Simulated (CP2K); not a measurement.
AlNi under changes of volume

One of the cells (11.956 Å³/atom); the others are scaled copies at fixed shape and fractional positions:

```
Ni Al
1.0
     2.88100    0.00000    0.00000
     0.00000    2.88100    0.00000
     0.00000    0.00000    2.88100
Ni Al
1 1
Direct
  0.50000 0.50000 0.50000
  0.00000 0.00000 0.00000
```

* Program: CP2K 2026.2
* Functional: PBE
* Potentials or basis: POTENTIAL_UZH Ni GTH-PBE-q18, Al GTH-PBE-q3; TZVP-MOLOPT-PBE-GTH basis
* Density cutoff: 8844 eV
* k mesh: 9 × 9 × 9
* Occupations: fermi-dirac, width 0.05 eV
* Spin: collinear spin, ferromagnetic start
* Starting moments: [1.0, 0.0] μB

```tsv
volume (Å³/atom)	energy over the lowest point (meV/atom)	pressure (GPa)
11.239	34.37	13.7
11.478	17.19	9.4
11.717	6.14	5.5
11.956	0.59	2.0
12.196	0.00	-1.1
12.435	3.87	-3.9
12.674	?	?
```

What does the run at 12.674 Å³/atom give?

Energy over the lowest point 11.77 meV/atom; pressure -6.5 GPa.

Worked out: A Birch-Murnaghan fit of order 3 (a polynomial in V^(-2/3)) to the other rows has its minimum at 12.11 Å³/atom with B0 = V·E''(V) = 157 GPa and B' = 4.4. It gives 11.74 meV/atom at 12.674 Å³/atom, against the run's 11.77, and -dE/dV = -6.5 GPa, against -6.5.

Energies are extrapolated to zero smearing.

Caveats: the basis of atomic orbitals isn't converged, which shifts pressures, moduli and gaps.

Timing: 7 timed runs behind this (PBE single point; inputs of 2 atoms) needed 1.9 to 4.3 min of wall time each (median 2.7 min), on one thread of Intel Xeon Platinum 8488C (Sapphire Rapids). Launch command: `OMP_NUM_THREADS=1 cp2k.psmp -i alni_eos.inp -o alni_eos.out`. The hosts were shared with other jobs, which can slow a run.
